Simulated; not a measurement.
MnPt:

```
Pt Mn
1.0
     2.83000    0.00000    0.00000
     0.00000    2.83000    0.00000
     0.00000    0.00000    3.66000
Pt Mn
1 1
Cartesian
  1.4150 1.4150 1.8300
  0.0000 0.0000 0.0000
```

Base run:

* Program: an electronic-structure code
* Functional: r2SCAN
* Potentials or basis: built-in PAW
* Cutoff: 500 eV (not typed: the program's choice for these potentials)
* k mesh: 9 × 9 × 7
* Occupations: fermi-dirac, width 0.05 eV
* Spin: collinear spin, ferromagnetic start
* Starting moments: [0.0, 4.0] μB

Its results: band gap on the k mesh none (metal or under the smearing width); pressure 4.4 GPa; net moment 4.41 μB per cell; site moments Pt +0.35; Mn +4.04 μB.

Question: The run is repeated on the same cell with these changes: functional from r2SCAN to PBE; cutoff from 500 eV (not typed: the program's choice for these potentials) to 420 eV (not typed: the program's choice for these potentials); occupations from fermi-dirac, width 0.05 eV to gaussian, width 0.012 eV. What comes out?

Answer: Band gap on the k mesh none (metal or under the smearing width); pressure 4.2 GPa; net moment 4.14 μB per cell; site moments Pt +0.36; Mn +3.71 μB.

Caveats: the magnetic or orbital state may not be the lowest (some runs); spin-orbit coupling is left out, which moves the levels of the heavy elements (some runs); the PAW data sets come from PBE, with cores solved anew for the run's functional, which leaves a small shift of forces and pressure (some runs).

Wall time of the runs with 2 atoms in the input: PBE single point, 7.4 s; r2SCAN band structure, 24 s. They ran on one thread of Intel Xeon at 2.3 GHz. Launch command: `dft run input.yaml --threads 1 --pin off --max-ram 3584MiB --backend cpu --events-out ev --progress --plain --runs-dir out`. This isn't a like-for-like benchmark. The hosts were shared, and the program was a development build.
